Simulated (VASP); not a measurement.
A calculation with VASP 6.6.1 of AgI (ASE script, structure typed inline):

File run.py:

```python
from ase import Atoms
from ase.calculators.vasp import Vasp
from ase.dft.bandgap import bandgap

atoms = Atoms(
    ['I', 'Ag'],
    cell=[[0.0, 3.0845, 3.0845], [3.0845, 0.0, 3.0845], [3.0845, 3.0845, 0.0]],
    scaled_positions=[[0.5, 0.5, 0.5], [0.0, 0.0, 0.0]],
    pbc=True,
)
calc = Vasp(
    directory='calc',
    xc='pbe',
    pp='PBE',
    setups={'base': 'minimal', 'I': '_GW', 'Ag': '_GW'},
    prec='Accurate',
    encut=550,
    ediff=1e-06,
    ismear=0,
    sigma=0.05,
    lreal=False,
    lasph=True,
    nelm=60,
    algo='Normal',
    isif=2,
    lwave=False,
    lcharg=False,
    kpts=[8, 8, 8],
    gamma=True,
    nbands=16,
)
atoms.calc = calc

print('energy (eV):', atoms.get_potential_energy())
print('free energy (eV):', atoms.get_potential_energy(force_consistent=True))
print('forces (eV/A):')
print(atoms.get_forces())
print('stress (eV/A^3, Voigt):', atoms.get_stress())
print('Fermi level (eV):', calc.get_fermi_level())
gap, top, bottom = bandgap(calc)
print('band gap (eV):', gap, 'from (spin, k, band)', top, 'to', bottom)
```

Potentials or basis: VASP PAW PBE potentials, release 64 (I_GW, Ag_GW).

Command:

```console
$ python run.py
```

Measurements of this composition are mostly on another form, of space group No. 229.

Q: Write the same calculation in another form: native input, structure from a POSCAR.

A: As run:

INCAR

```
PREC = Accurate
ENCUT = 550
EDIFF = 1E-6
ISMEAR = 0
SIGMA = 0.05
LREAL = F
LASPH = T
NELM = 80
ALGO = Normal
ISIF = 2
LWAVE = F
LCHARG = F
GGA = PE
```

File KPOINTS:

```
Automatic mesh
0
Gamma
  8 8 8
```

POSCAR

```
AgI
1.0
    0.0000000000      3.0845000000      3.0845000000
    3.0845000000      0.0000000000      3.0845000000
    3.0845000000      3.0845000000      0.0000000000
I Ag
1 1
Direct
    0.5000000000      0.5000000000      0.5000000000
    0.0000000000      0.0000000000      0.0000000000
```

Potentials or basis: VASP PAW PBE potentials, release 64 (I_GW, Ag_GW).

Launch:

```sh
$ cat potpaw_PBE.64/I_GW/POTCAR potpaw_PBE.64/Ag_GW/POTCAR > POTCAR
$ mpirun -np 1 vasp_std > vasp.out
```

Both were run:

|  | ASE script, structure typed inline | native input, structure from a POSCAR |
| --- | --- | --- |
| Pressure | -0.3 GPa | -0.3 GPa |
| Band gap on the k mesh | 0.74 eV, indirect (least direct gap 2.25 eV) | 0.74 eV, indirect (least direct gap 2.25 eV) |

Keys that steer only the numerical path or the files written may differ.

Caveat: spin-orbit coupling is left out, which moves the levels of the heavy elements.

Of two timed runs behind this (PBE single point; inputs of 2 atoms), the shorter took 48 s of wall time and the longer 60 s, on one MPI rank of Intel Xeon Platinum 8375C (Ice Lake). The hosts were shared with other jobs, which can slow a run.
